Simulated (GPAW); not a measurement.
Runs of GPAW 26.7.0 on Al. It takes space group Im-3m (No. 229, cubic). The conventional cell has a = 3.182 Å, b = 3.182 Å, c = 3.182 Å, α = 90.00°, β = 90.00°, γ = 90.00°. Al (site symmetry m-3m) is surrounded by 8 Al at 2.76 Å. This isn't the form of Al at room conditions, which is fcc.

```csv
level,gap on the mesh (eV),pressure (GPa),relaxed volume (Å³/atom)
PBEsol,none,0.0,(b)
PBEsol+D3(BJ)+ATM,none,0.0,(a)
PBEsol+D3,none,0.0,16.28
PBEsol+D3(BJ),none,0.0,15.94
PBEsol+D4,none,0.0,16.22
```

Alike in all rows: task relaxation of cell and atoms; potentials or basis PAW data sets generated in the run's folder for this functional, pw; no spin polarisation; cell relaxed; k mesh 12 × 12 × 12; cutoff (eV) 600; smearing fermi-dirac 0.05 eV.

Question: Fill in the values left out.

Answer: (a) 16.01; (b) 16.62.

Caveats: the real-space grid changes only in steps as the cell moves; pairwise dispersion overbinds metals, which lowers pressure and volume (some runs).

A gap of «none» marks a metal or a gap under the smearing width.

Timing: 5 timed runs behind this took 11 to 13 s of wall time each (median 11 s), on one thread of Arm Neoverse V2. Of these: PBEsol+D3 cell relaxation, 11 s; PBEsol+D4 cell relaxation, 13 s. The times give a sense of scale, and aren't a controlled comparison. The hosts were shared with other jobs.
